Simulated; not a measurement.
Method: DFT PBE, scalar-relativistic, plane waves, PAW.

Structure of Ta$_{2}$C:

```xyz
3
Lattice="3.1223 0.0000 0.0000 -1.5611 2.7040 0.0000 0.0000 0.0000 4.9610" Properties=species:S:1:pos:R:3 pbc="T T T"
Ta    0.0000    1.8026    1.2537
Ta    1.5611    0.9013    3.7074
C     0.0000    0.0000    0.0000
```

Settings: cutoff 420 eV, Γ-centred mesh 18×18×8 on the computed 3-atom cell, Gaussian smearing of 0.10 eV; no spin polarisation.

Levels along Γ–M–K–Γ–A–L–H–A | L–M | H–K, in eV from the Fermi level, sorted by energy at each point. Points in fractions of the primitive reciprocal vectors: Γ (0.000 0.000 0.000), M (0.500 0.000 0.000), K (0.333 0.333 0.000), A (0.000 0.000 0.500), L (0.500 0.000 0.500), H (0.333 0.333 0.500).
```tsv
point	k (1/Å, with 2π)	band 12	band 13	band 14	band 15	band 16	band 17	band 18
Γ	0.000	-3.56	-3.10	0.01	0.50	0.50	1.10	1.10
-	0.166	-3.55	-2.74	0.03	0.13	0.64	0.82	0.91
-	0.332	-3.53	-2.49	-0.81	0.00	0.72	0.82	1.05
-	0.498	-3.56	-2.52	-1.51	-0.46	0.83	1.37	1.71
-	0.664	-3.68	-2.84	-1.86	-0.72	1.29	2.04	2.56
-	0.830	-3.82	-3.25	-1.91	-0.66	2.03	2.70	3.47
-	0.996	-3.93	-3.54	-1.86	-0.43	2.87	3.11	4.25
M	1.162	-3.97	-3.65	-1.83	-0.32	3.23	3.35	4.53
-	1.258	-4.04	-3.57	-1.84	-0.38	3.10	3.28	4.78
-	1.353	-4.18	-3.39	-1.87	-0.57	2.93	3.08	4.70
-	1.449	-4.18	-3.16	-1.92	-0.85	2.81	2.85	4.37
-	1.545	-4.08	-2.90	-1.95	-1.16	2.54	2.90	3.96
-	1.641	-3.97	-2.68	-1.95	-1.45	2.34	2.97	3.59
-	1.737	-3.88	-2.54	-1.88	-1.66	2.31	2.81	3.54
K	1.833	-3.85	-2.51	-1.79	-1.79	2.50	2.50	3.62
-	2.024	-3.96	-2.58	-1.95	-1.62	2.14	3.24	3.56
-	2.216	-4.20	-2.65	-2.23	-1.37	2.05	2.68	3.59
-	2.408	-4.06	-2.61	-2.31	-1.00	1.56	2.00	3.63
-	2.599	-3.75	-2.49	-1.87	-0.54	0.85	1.38	2.39
-	2.791	-3.57	-2.46	-1.06	-0.02	0.54	0.87	1.34
-	2.983	-3.54	-2.69	-0.09	0.16	0.69	0.77	0.84
Γ	3.174	-3.56	-3.10	0.01	0.50	0.50	1.10	1.10
-	3.265	-3.58	-3.06	-0.06	0.45	0.45	1.14	1.14
-	3.355	-3.62	-2.96	-0.23	0.31	0.31	1.30	1.30
-	3.446	-3.67	-2.79	-0.46	0.14	0.14	1.57	1.57
-	3.536	-3.72	-2.56	-0.74	-0.03	-0.03	1.93	1.93
-	3.627	-3.76	-2.30	-1.04	-0.16	-0.16	2.33	2.33
-	3.717	-3.79	-2.02	-1.35	-0.24	-0.24	2.70	2.70
A	3.808	-3.80	-1.79	-1.58	-0.27	-0.27	2.88	2.88
-	3.974	-3.77	-1.75	-1.70	-0.46	-0.15	2.74	2.76
-	4.139	-3.69	-2.08	-1.55	-0.91	0.20	2.58	2.61
-	4.305	-3.60	-2.42	-1.62	-1.15	0.71	2.44	2.55
-	4.471	-3.55	-2.60	-1.99	-0.97	1.19	2.02	2.79
-	4.637	-3.54	-2.45	-2.17	-0.81	1.43	1.67	3.22
-	4.803	-3.55	-2.45	-1.70	-0.83	1.49	1.50	3.94
L	4.969	-3.55	-2.48	-1.23	-1.05	1.48	1.50	4.19
-	5.065	-3.71	-2.39	-1.25	-0.92	0.86	2.14	3.99
-	5.161	-4.07	-2.19	-1.30	-0.61	0.28	2.78	3.60
-	5.257	-4.41	-1.94	-1.36	-0.23	-0.21	3.19	3.38
-	5.353	-4.31	-1.67	-1.42	-0.65	0.20	2.82	3.53
-	5.449	-4.21	-1.47	-1.42	-0.95	0.63	2.49	3.12
-	5.544	-4.15	-1.51	-1.25	-1.11	1.06	2.25	2.71
H	5.640	-4.13	-1.53	-1.17	-1.17	1.27	2.33	2.33
-	5.832	-4.19	-1.49	-1.30	-1.16	0.88	1.78	3.50
-	6.023	-4.33	-1.82	-1.22	-1.20	0.51	1.49	3.48
-	6.215	-4.33	-2.05	-1.38	-1.27	0.47	1.64	2.73
-	6.407	-4.03	-2.05	-1.52	-1.39	0.58	2.16	2.16
-	6.598	-3.77	-2.06	-1.53	-1.07	0.30	2.26	2.61
-	6.790	-3.77	-1.77	-1.70	-0.52	-0.11	2.69	2.74
A	6.982	-3.80	-1.79	-1.58	-0.27	-0.27	2.88	2.88
L	6.982	-3.55	-2.48	-1.23	-1.05	1.48	1.50	4.19
-	7.072	-3.58	-2.55	-1.31	-0.95	1.57	1.57	4.18
-	7.163	-3.64	-2.75	-1.43	-0.80	1.79	1.82	4.15
-	7.253	-3.73	-3.00	-1.54	-0.65	2.12	2.16	4.12
-	7.344	-3.82	-3.25	-1.65	-0.51	2.53	2.53	4.12
-	7.434	-3.90	-3.46	-1.74	-0.41	2.88	2.94	4.18
-	7.524	-3.95	-3.60	-1.81	-0.34	3.13	3.25	4.36
M	7.615	-3.97	-3.65	-1.83	-0.32	3.23	3.35	4.53
H	7.615	-4.13	-1.53	-1.17	-1.17	1.27	2.33	2.33
-	7.705	-4.12	-1.60	-1.20	-1.20	1.38	2.36	2.36
-	7.796	-4.08	-1.76	-1.29	-1.29	1.68	2.43	2.43
-	7.886	-4.03	-1.97	-1.42	-1.42	2.10	2.50	2.50
-	7.977	-3.97	-2.18	-1.55	-1.55	2.55	2.55	2.58
-	8.067	-3.91	-2.35	-1.68	-1.68	2.54	2.54	3.06
-	8.158	-3.86	-2.47	-1.76	-1.76	2.51	2.51	3.45
K	8.248	-3.85	-2.51	-1.79	-1.79	2.50	2.50	3.62
```

Spin-orbit coupling is left out, which matters for the bands of heavy elements.

A run of the PBE single point behind this (3 atoms in its input) took 68 s on one thread of Arm Neoverse V1, with a peak memory of 0.65 GiB. Command: `dft run input.yaml --threads 1 --pin off --max-ram 2560MiB --backend cpu --events-out ev --progress --plain --runs-dir out`. The host was shared with other jobs. The program was a development build.
